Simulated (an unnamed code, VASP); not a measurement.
# TiB in VASP and in the unnamed code

```
CELL_PARAMETERS angstrom
0.00000 2.10100 2.10100
2.10100 0.00000 2.10100
2.10100 2.10100 0.00000
ATOMIC_POSITIONS crystal
Ti 0.83244 0.72252 0.72252
B 0.00000 0.00000 0.00000
```

Change from the starting cell: all Ti atoms moved -0.200 Å, as atom 1 towards its neighbour atom 2 (B) at 1.820 Å.

Alike in both runs: task single point; functional PBE; k mesh 20 × 20 × 20; occupations gaussian, width 0.15 eV; no spin polarisation.

```csv
,VASP,unnamed code
version,VASP 6.6.1,unnamed code
potentials or method,"VASP PAW PBE potentials, release 64 (Ti_sv, B)","scalar-relativistic, plane waves, PAW"
plane-wave cutoff (eV),520,420
valence electrons in the cell,15,15
```

```tsv
	VASP	unnamed code	unnamed code less VASP
gap on the k mesh at the Fermi level (eV)	none	none	-
rms of the force components (eV/Å)	1.376	1.366	-0.0096
```

Atom by atom the forces differ by 0.010 eV/Å (rms over components). A gap of «none» marks a metal or a gap that the smearing closes. With one functional, cell and mesh, what is left measures potentials, basis and numerics.

Caveats: forces of over 1 eV/Å show positions far from the minimum, so gaps and moduli don't describe the material at rest.
